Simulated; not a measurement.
Simulated. Plane-wave DFT: natural occupations of the f shells on orthogonalised atomic orbitals at the end of the run, rising, by spin; atoms or cell relaxed as the task says.

```
cell
1.0
     4.2536   -4.2536    4.2536
    -4.2536    4.2536    4.2536
    -4.2536   -4.2536   -4.2536
Ce Mg O
1 15 16
Direct
  0.2500 0.7500 0.0000
  0.5000 0.7500 0.7500
  0.7500 0.7500 0.5000
  0.0000 0.0000 0.0000
  0.2500 0.0000 0.7500
  0.0000 0.7500 0.2500
  0.7500 0.2500 0.0000
  0.5000 0.0000 0.5000
  0.7500 0.0000 0.2500
  0.0000 0.2500 0.7500
  0.5000 0.5000 0.0000
  0.2500 0.2500 0.5000
  0.7500 0.5000 0.7500
  0.5000 0.2500 0.2500
  0.0000 0.5000 0.5000
  0.2500 0.5000 0.2500
  0.2500 0.0000 0.2500
  0.5000 0.0000 0.0000
  0.7500 0.0000 0.7500
  0.0000 0.2500 0.2500
  0.2500 0.2500 0.0000
  0.0000 0.0000 0.5000
  0.7500 0.5000 0.2500
  0.5000 0.2500 0.7500
  0.7500 0.2500 0.5000
  0.0000 0.5000 0.0000
  0.5000 0.7500 0.2500
  0.2500 0.5000 0.7500
  0.7500 0.7500 0.0000
  0.5000 0.5000 0.5000
  0.0000 0.7500 0.7500
  0.2500 0.7500 0.5000
```

Starting moments (μB): Ce 1; others 0.

cell charge: 0 e
spin: collinear
scf start: searched state
lower state search: off
functional: PBE
wave cutoff: 420 eV
k mesh: 2, 2, 2
k shift: 0.5, 0.5, 0.5 mesh steps
gaussian smearing: 0.02 eV
task: relax atoms

```json
{"hubbard element": "Ce", "hubbard shell": "f", "hubbard u eff (eV)": "5"}
```

Results:

| shell atom | shell element | shell spin | shell occupation 1 (e) | shell occupation 2 (e) | shell occupation 3 (e) | shell occupation 4 (e) | shell occupation 5 (e) | shell occupation 6 (e) | shell occupation 7 (e) |
| --- | --- | --- | --- | --- | --- | --- | --- | --- | --- |
| 1 | Ce | up | 0.01 | 0.01 | 0.01 | 0.03 | 0.03 | 0.03 | 0.99 |
| 1 | Ce | down | 0 | 0.01 | 0.01 | 0.01 | 0.03 | 0.03 | 0.03 |

Caveats: a carrier lies in a band of the host or at its edge, so the energy may hold band filling; bands were filled unevenly over the k points at some point of the run; open f or d shells may hold a state above the lowest; the supercell is small; a known weakness of the program can leave open 4f or 5f shells on a higher state.

Time and hardware: 5 timed runs behind this took 0.6 to 15 s of wall time each (median 2.3 s), on 8 threads of Arm Neoverse V1. Of these: PBE single point (32 atoms), 1.9 s; PBE cell relaxation (2 atoms), 2.3 s; PBE phonon run, 4.3 s; PBE+U relaxation (32 atoms), 15 s. Launch command: `dft run input.yaml --threads 8 --pin off --max-ram 16384MiB --backend cpu --events-out ev --progress --plain --runs-dir out`. Each time covers all that its run computed. The machines were shared, and the program was a development build.
